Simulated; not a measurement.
Two runs on LuHg

The geometry is COD entry 1523433, unchecked; take it as a test cell. The listed cell was then made from it by scaling, straining or moving an atom.

First run: DFT, LDA, PAW with the program's default frozen-core files, scalar-relativistic.

Command: `dft run input.yaml --threads 1 --pin off --max-ram 2048MiB --backend cpu --events-out ev --progress --plain --runs-dir out` The run took 120 s on 1 thread of Arm Neoverse V2 (shared host).

```yaml
crystal:
  lattice:
    - [3.607, 0.0, 0.0]
    - [0.0, 3.607, 0.0]
    - [0.0, 0.0, 3.607]
  atoms:
    - { symbol: Lu, position: [0.50273749, 0.50313399, 0.50348576] }
    - { symbol: Hg, position: [0.01223596, 0.04243344, 0.01578968] }
kpoints:
  mp_grid: { grid: [6, 6, 6] }
scf:
  occupations: { method: fermi_dirac, width: 0.05 }
hamiltonian:
  xc: lda
  pseudopotentials: { kind: paw }
output:
  forces: true
  stress: true
  efg: { contact_densities: true }
  write_density: true
  write_potential: true
  elf: true
  volumetric_format: npy
relax:
  f_tol: 0.01
  max_steps: 80
  cell: {}
```

Result: converged; relaxed volume 22.189 Å³/atom; 44 SCF iterations in all.

No spin–orbit coupling, which matters for the heavy atoms here.

The input is then changed:

```diff
@@ -8,7 +8,8 @@
     - { symbol: Hg, position: [0.01223596, 0.04243344, 0.01578968] }
 kpoints:
-  mp_grid: { grid: [6, 6, 6] }
+  mp_grid: { grid: [6, 6, 6], shift: [0.5, 0.5, 0.5] }
 scf:
   occupations: { method: fermi_dirac, width: 0.05 }
+  n_extra_bands: 4
 hamiltonian:
   xc: lda
```

(1) Predict the outcome of the changed run.

## Answers

(1) It converged; energy at zero smearing +14.5 meV/atom from the first run; relaxed volume 22.259 Å³/atom; 41 SCF iterations in all.
